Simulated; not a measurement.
## Several inputs for Ga2Se3

Cell: an entry of the Crystallography Open Database (COD), atoms as given.

Space group Cc (No. 9); a = 6.6600, b = 11.6500, c = 6.6600 Å, β = 108.12°.

| site | Wyckoff | site symmetry | x | y | z |
| --- | --- | --- | --- | --- | --- |
| Ga1 | 4a | 1 | 0.5301 | 0.2568 | 0.0033 |
| Ga3 | 4a | 1 | 0.5000 | 0.9202 | 0.0000 |
| Se5 | 4a | 1 | 0.6411 | 0.7428 | 0.8927 |
| Se7 | 4a | 1 | 0.6678 | 0.0818 | 0.8884 |
| Se9 | 4a | 1 | 0.1312 | 0.9207 | 0.8632 |

One atom of each set is listed; the run and its k-mesh use a cell of 10 atoms with edges of 6.71, 6.71, 6.66 Å.

Reference run. Level of theory: DFT, PBE, plane waves and PAW, scalar-relativistic, 420 eV cutoff, Γ-centred 8×8×7 k-points, Fermi–Dirac smearing 0.02 eV.

It gives V_zz (10²¹ V/m²) Se9 -32.8 (η 0.44), Ga1 -5.53 (η 0.19), among others. Each of these runs changes the input as listed (caps on SCF iterations aside):

A. basis.ecutwfc: not typed → 14.7 Ry; kpoints.mp_grid.grid: [8, 8, 7] → [12, 12, 10]
B. basis.ecutwfc: not typed → 18.4 Ry; hamiltonian.xc: pbe → lda; scf.convergence.dr2_threshold: not typed → 1e-09

(1) How does each run end, and how far do the gradients move?

Answers

(1) 

```
run  Se9 V_zz (η)  Ga1 V_zz (η)  largest change of a gradient tensor, all atoms                                                             note
  A  -34.3 (0.41)  -5.62 (0.17)                                            1.56                      converged; cutoff below the recommended one
  B  -33.0 (0.42)  -5.44 (0.19)                                            0.29  converged; another functional; cutoff below the recommended one
```

Run A moves them most, on Se9 (V_zz from -32.8 to -34.3); against its own size the tensor moves most on Ga1 among sites above 0.3 (by 0.30, V_zz from -5.53 to -5.62).

Run A changes basis.ecutwfc, kpoints.mp_grid.grid together, so the table can't tell their shares apart.

Run B changes basis.ecutwfc, hamiltonian.xc, scf.convergence.dr2_threshold together, so the table can't tell their shares apart.

On the reference run: The largest force is 0.5 eV/Å, so the atoms aren't at the calculated equilibrium and relaxing them would move these values.

Time and hardware: 3 timed runs behind this (inputs of 10 atoms) needed 32 to 67 s of wall time each, on 4 threads of AMD EPYC 9R14 (Zen 4). Launch command: `dft run input.yaml --threads 4 --pin off --max-ram 8192MiB --backend cpu --events-out ev --progress --plain --runs-dir out`. The hosts were shared, and the program was a development build.
